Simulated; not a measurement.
Crystal: FeSi2 (Linzhiite).

```
CELL_PARAMETERS angstrom
2.68400 0.00000 0.00000
0.00000 2.68400 0.00000
0.00000 0.00000 5.12800
ATOMIC_POSITIONS crystal
Fe 0.00000 0.00000 0.00000
Si 0.50000 0.50000 0.73000
Si 0.50000 0.50000 0.27000
```

Base run:

```yaml
Program: an electronic-structure code
Functional: PBE
Potentials_or_basis: built-in PAW
Cutoff: "420 eV (not typed: the program's choice for these potentials)"
k_mesh: 8 × 8 × 5
Occupations: fermi-dirac, width 0.05 eV
Spin: collinear spin, ferromagnetic start
Starting_moments: "[4.5, 0.0, 0.0] μB"
Fixed_moment: 4.5 μB
```

Its results: pressure 47.7 GPa; site moments Fe +2.97; Si +0.32 μB; largest force 3.075 eV/Å.

Question: The run is repeated on the same cell with these changes: fixed moment from 4.5 μB to 3 μB; moments at the start from [4.5, 0.0, 0.0] to [3.0, 0.0, 0.0]. What comes out?

Answer: Pressure 28.5 GPa; site moments Fe +2.29; Si +0.14 μB; largest force 2.015 eV/Å.

Caveats: the pressure on the cell as given is tens of GPa; the total moment is fixed, so each spin has its own Fermi level; forces of over 1 eV/Å show positions far from the minimum, so gaps and moduli don't describe the material at rest; the thresholds are loose for stress.

Timing: of two timed runs behind this (PBE single point; inputs of 3 atoms), the shorter took 1.9 s of wall time and the longer 2.4 s, on 2 threads of Arm Neoverse V2. Launch command: `dft run input.yaml --threads 2 --pin off --max-ram 5632MiB --backend cpu --events-out ev --progress --plain --runs-dir out`. The hosts were shared with other jobs. The program was a development build.
